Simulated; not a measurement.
Runs of the program on SiC (Moissanite 3C). It takes space group F-43m (No. 216, cubic). The conventional cell has a = 4.358 Å, b = 4.358 Å, c = 4.358 Å, α = 90.00°, β = 90.00°, γ = 90.00°. Around Si (site symmetry -43m) lie 4 C at 1.89 Å. Around C (site symmetry -43m) lie 4 Si at 1.89 Å.

```csv
level,cell,gap on the mesh (eV),pressure (GPa),relaxed volume (Å³/atom)
revPBE,relaxed,(b),0.0,10.62
PBE,relaxed to 2 GPa,1.36,2.0,-
LDA,relaxed,1.30,0.0,10.14
PBE,relaxed,(a),0.0,(c)
PBE,relaxed to 30 GPa,1.26,30.0,-
PBE,relaxed to 20 GPa,1.30,20.0,-
PBE,relaxed to 10 GPa,1.33,10.0,-
```

Alike in all rows: task relaxation of cell and atoms; potentials or basis all-electron LAPW, scalar-relativistic; no spin polarisation; k mesh 10 × 10 × 10; smearing fermi-dirac 0.05 eV; basis error allowed 0.001 eV/atom.

Question: Fill in the values left out.

Answer: (a) 1.37; (b) 1.39; (c) 10.50.

A k mesh can miss the band edges.

Wall-clock times with 2 atoms in the input: LDA cell relaxation, 19 s; revPBE cell relaxation, 20 s; PBE cell relaxation (5 runs), 17 to 23 s each. They ran on one thread of Arm Neoverse V1. This isn't a like-for-like benchmark. The hosts were shared, and the program was a development build.
